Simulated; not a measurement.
# A free layer of AlClO

One table from this session's results is given with a row withheld; the runs are named, their logs left out.

Program: an electronic-structure code. Level of theory: DFT PBE+D3(BJ), scalar-relativistic, plane waves, PAW. These are calculated values, not measurements.

1 further run of the same task is left out (set aside as unsound or not needed).

## The starting structure

It takes space group Pmmn (No. 59, orthorhombic). The conventional cell has a = 3.152 Å, b = 3.636 Å, c = 36.033 Å, α = 90.00°, β = 90.00°, γ = 90.00°. Around Cl (site symmetry mm2) lie 2 Al at 2.31 Å. Al (site symmetry mm2) is surrounded by 4 O at 1.87 to 1.99 Å and 2 Cl at 2.31 Å. Around O (site symmetry mm2) lie 4 Al at 1.87 to 1.99 Å.

As a file:

```cif
data_structure
_symmetry_space_group_name_H-M 'P 1'
_symmetry_Int_Tables_number 1
_cell_length_a 3.1524
_cell_length_b 3.6362
_cell_length_c 36.0328
_cell_angle_alpha 90.000
_cell_angle_beta 90.000
_cell_angle_gamma 90.000
_cell_volume 413.04
loop_
_atom_site_label
_atom_site_type_symbol
_atom_site_fract_x
_atom_site_fract_y
_atom_site_fract_z
_atom_site_occupancy
Cl1 Cl 0.00000 0.00000 0.43025 1
Al1 Al 0.50000 0.00000 0.47694 1
O1 O 0.50000 0.50000 0.48915 1
O2 O 0.00000 0.00000 0.51085 1
Al2 Al 0.00000 0.50000 0.52306 1
Cl2 Cl 0.50000 0.50000 0.56975 1
```

This is the layer as relaxed in an earlier run (-4379.0021 eV a cell), gap on the mesh 5.88 eV, ionisation potential 7.86 eV, electron affinity 1.98 eV.

The first run:

Contents of input.yaml:

```yaml
crystal:
  lattice:
    - [3.2154696464, 0.0, 0.0]
    - [0.0, 3.7089490848, 0.0]
    - [0.0, 0.0, 36.0327755115]
  atoms:
    - { symbol: Cl, position: [0.0, 0.0, 0.4302493972] }
    - { symbol: Al, position: [0.5, 0.0, 0.4769378053] }
    - { symbol: O, position: [0.5, 0.5, 0.4891486672] }
    - { symbol: O, position: [0.0, 0.0, 0.5108513328] }
    - { symbol: Al, position: [0.0, 0.5, 0.5230621947] }
    - { symbol: Cl, position: [0.5, 0.5, 0.5697506028] }
  periodic: [true, true, false]
basis:
  ecutwfc: 420
kpoints:
  mp_grid: { grid: [8, 6, 1] }
  band_path:
    path:
      - [0, 0, 0]
      - [0.5, 0, 0]
      - [0.5, 0.5, 0]
      - [0, 0.5, 0]
      - [0, 0, 0]
      - [0.5, 0.5, 0]
    npoints: 8
hamiltonian:
  xc: pbe
  dispersion: d3bj
scf:
  occupations: { method: gaussian, width: 0.02 }
output:
  forces: true
  stress: true
  eigenvalues: true
relax:
  adjacent_minimum: "off"
  f_tol: 0.01
  max_steps: 40
```

Steps of the session up to this table: +2 % Biaxial strain; Biaxial strain: -2 %; +4 % Biaxial strain; -4 % Biaxial strain; +7 % Biaxial strain.

One of the session's tables, all rows but one given; the rest of the session is left out.

It belongs to the step «The sheet under biaxial strain». 

```
strain (%)  energy (meV/cell)  thickness (Å)
        -4              260.6          5.148
        -2               62.6          5.084
         0                0.0          5.027
        +2                  ?              ?
        +4              222.2          4.928
        +7              643.5          4.865
```

Q: Estimate the row for strain (%) = +2 from the others.

Worked estimate for «energy (meV/cell)». A straight line through the neighbours (0, 0.0) and (4, 222.2) gives 0.0 + (222.2 − 0.0) × (2 − 0) / (4 − 0) = 111.1; a parabola fitted to 4 rows on both sides gives 60.0.

**Answer.** energy (meV/cell): 57.7; thickness (Å): 4.975. In «energy (meV/cell)» the line misses by +53.4 and the parabola by +2.3.

Caveats from the session: Warnings in the runs' records: stress scf threshold loose.

Time and hardware: 9 of the runs behind this (inputs of 6 atoms) took 11 to 92 s of wall time each (median 53 s), on 1 to 2 threads of Intel Xeon Platinum 8488C (Sapphire Rapids), where recorded. Among them: PBE+D3(BJ) cell relaxation (2 runs), 11 to 58 s each on 1 to 2 threads; PBE+D3(BJ) relaxation (5 runs), 52 to 75 s each on one thread; PBE+D3(BJ) single point, 92 s on one thread. Each time covers all that its run computed. Some hosts were shared with other jobs. The program was a development build.
